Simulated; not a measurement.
This is a relaxation of cell and atoms with the program on a 4-atom cell of CdTe (P6_3mc) from a materials database; the level of theory is r2SCAN. The starting cell comes from a relaxation with PBE.

Input file:
```yaml
crystal:
  lattice:
    - [4.676732055, 0.0, 0.0]
    - [-2.3383660275, 4.0501687663, 0.0]
    - [0.0, 0.0, 7.6654907834]
  atoms:
    - { symbol: Cd, position: [0.3333333333, 0.6666666667, 0.0002204708] }
    - { symbol: Cd, position: [0.6666666667, 0.3333333333, 0.5002204708] }
    - { symbol: Te, position: [0.3333333333, 0.6666666667, 0.3747795292] }
    - { symbol: Te, position: [0.6666666667, 0.3333333333, 0.8747795292] }
kpoints:
  mp_grid: { grid: [6, 6, 4] }
hamiltonian:
  xc: r2scan
scf:
  occupations: { method: fermi_dirac, width: 0.02 }
relax:
  f_tol: 0.005
  cell: {}
output:
  write_density: true
  write_potential: true
  elf: true
  volumetric_format: npy
```

Command: `dft run input.yaml --threads 2 --pin off --max-ram 2211MiB --backend cpu --events-out ev --progress --plain --runs-dir out`. Wall time 80 s on 2 threads of Arm Neoverse N1, with other jobs on the host; peak host memory 0.74 GiB.

Main lines of the log:
```
Pseudopotential: Cd, paw, valence charge 20, recommended cutoff 500 eV (meta_gga)
Pseudopotential: Te, paw, valence charge 16, recommended cutoff 500 eV (meta_gga)
Functional definition: r2SCAN
Crystal: 4 atoms, lattice volume = 145.196 Å³
Basis set: ecut = 500 eV, 3717 PW (Γ)
Bands: 44, of which v1, the nominal top of the filled ones, is band 36 counted from 1 (35 counted from 0)
Symmetry: 12 space group operations
Space group: P63mc (ITA 186)
k-points: 21 of 144 (time reversal used)
preconditioner: auto → Resta (q_TF=auto, 2.427 Å⁻¹)  ε∞=3.5  [insulator: Δε(μ)=1.073 eV  σ=0.020 eV  ℏωp=18.5 eV]
SCF 1 converged in 7 iterations: F = -30528.252616 eV  dr2 = 1.71e-8
relax step 1: F+E_penalty+E_count = -30528.25261574 eV  max|allowed force component| = 1.172e-3 eV/Å  Δτ_max = 0.0000 Å  P = -1.062 GPa  Ω = 145.196 Å³
SCF 2 converged in 7 iterations: F = -30528.263740 eV  dr2 = 2.86e-7
relax step 2: F+E_penalty+E_count = -30528.26374008 eV  max|allowed force component| = 3.773e-3 eV/Å  Δτ_max = 0.0003 Å  P = +0.617 GPa  Ω = 139.095 Å³
SCF 3 converged in 6 iterations: F = -30528.267184 eV  dr2 = 3.14e-7
relax step 3: F+E_penalty+E_count = -30528.26718424 eV  max|allowed force component| = 3.050e-4 eV/Å  Δτ_max = 0.0006 Å  P = -0.030 GPa  Ω = 141.274 Å³
SCF 4 converged in 6 iterations: F = -30528.266377 eV  dr2 = 1.17e-11
relax step 4: F+E_penalty+E_count = -30528.26637679 eV  max|allowed force component| = 2.979e-4 eV/Å  Δτ_max = 0.0000 Å  P = -0.036 GPa  Ω = 141.274 Å³  (SCF on a basis re-selected at this cell)
Free energy (F): -30528.266377 eV
Fermi energy:    7.320845 eV
--- Stress (GPa, compression-positive) ---
       -0.035191       0.000000       0.000000
        0.000000      -0.035191       0.000000
        0.000000       0.000000      -0.037181
  P = ⅓ Tr σ = -0.0359 GPa (-0.359 kbar)
--- Relaxed structure (3 steps of the walk, 3 accepted, 1 SCFs on fresh bases) ---
  F+E_penalty+E_count = -30528.26637679 eV   max|allowed force component| = 2.979e-4 eV/Å
  cell:  # Å, volume = 141.2736 Å³
    - [4.634087, 0.000000, 0.000000]
    - [-2.317043, 4.013237, 0.000000]
    - [0.000000, 0.000000, 7.596299]
  atoms:
    - { symbol: Cd, position: [0.333333, 0.666667, 0.000266] }
    - { symbol: Cd, position: [0.666667, 0.333333, 0.500266] }
    - { symbol: Te, position: [0.333333, 0.666667, 0.374734] }
    - { symbol: Te, position: [0.666667, 0.333333, 0.874734] }
```

Planar averages along the third cell vector, from rho_z.tsv and v_z.tsv (valence density with its augmentation; electrostatic potential energy of an electron, of which only differences have a meaning):
```tsv
z (Å)	ρ (e/Å³)	v_es (eV)
0.00	1.220	2.94
0.38	0.677	5.48
0.63	0.270	7.18
1.01	0.073	9.74
1.27	0.057	10.54
1.65	0.077	10.38
1.90	0.115	9.02
2.28	0.284	7.01
2.66	0.753	7.98
2.91	0.890	7.27
3.29	0.818	3.11
3.54	1.048	1.86
3.92	1.127	3.85
4.18	0.677	5.48
4.56	0.160	8.09
4.81	0.073	9.74
5.19	0.059	10.67
5.57	0.093	9.87
5.82	0.144	8.05
6.20	0.424	7.15
6.46	0.753	7.98
6.84	0.859	6.00
7.09	0.818	3.11
7.47	1.181	2.17
```

The walk took 3 steps and changed the volume by -2.7 %. The last SCF, on a fresh basis, lies 3.4 meV an atom below the first. Final cell: it is hexagonal, P6_3mc (No. 186); conventional cell a = 4.634 Å, c = 7.596 Å, 35.32 Å³ an atom. Around Cd lie 4 Te at 2.84 Å; around Te lie 4 Cd at 2.84 Å.

No spin polarisation and no zero-point or thermal motion.
